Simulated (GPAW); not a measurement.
Runs of GPAW 26.7.0 on TiPd. It takes space group Pm-3m (No. 221, cubic). The conventional cell has a = 3.242 Å, b = 3.242 Å, c = 3.242 Å, α = 90.00°, β = 90.00°, γ = 90.00°. Pd (site symmetry m-3m) has 8 Ti at 2.81 Å as nearest neighbours. Ti (site symmetry m-3m) has 8 Pd at 2.81 Å as nearest neighbours. 

```tsv
task	level	cell	cutoff (eV)	eta	response ecut	scissors	kernel	maxiter	gap on the mesh (eV)	pressure (GPa)
optical spectrum	PBE	Pm-3m, 17.04 Å³/atom	450	0.1 eV	50 eV	0 eV	RPA	150	none	-
energy-loss spectrum	r2SCAN	Pm-3m, 16.08 Å³/atom	500	0.1 eV	70 eV	-	RPA	150	none	-
single point	PBE	Pm-3m, 16.08 Å³/atom	450	-	-	-	-	120	none	-1.1
single point	r2SCAN	Pm-3m, 16.08 Å³/atom	500	-	-	-	-	120	none	(a)
```

Alike in all rows: potentials or basis GPAW PAW data sets (gpaw-data 1.2.1), pw; no spin polarisation; k mesh 7 × 7 × 7; smearing fermi-dirac 0.05 eV.

Task: Fill in the values left out.

Result: (a) -3.3.

Caveats: the PAW data sets were made with another functional, which shifts forces and pressure a little (some runs); the cutoff is short for stress and forces, so pressures can be off by a GPa or more (some runs); the intraband term hangs on this k mesh (some runs); the long-wavelength limit can be off by several per cent where d states take part (some runs); independent-particle spectra lack excitons (some runs); the highest transitions drop out of the frequency grid (some runs); response on these states lacks terms of the Hamiltonian (some runs).

A k mesh can miss the band edges, and the runs leave out spin-orbit coupling on Pd.

A gap of «none» marks a metal or a gap under the smearing width.

Run times: 4 timed runs behind this (inputs of 2 atoms) needed 7.1 s to 12 min of wall time each, on one thread of Arm Neoverse V2 or Intel Xeon Platinum 8259CL (Skylake/Cascade Lake). Of these: PBE single point, 7.1 s; r2SCAN single point, 45 s. The times give a sense of scale, and aren't a controlled comparison. The hosts were shared, so the times are rough.
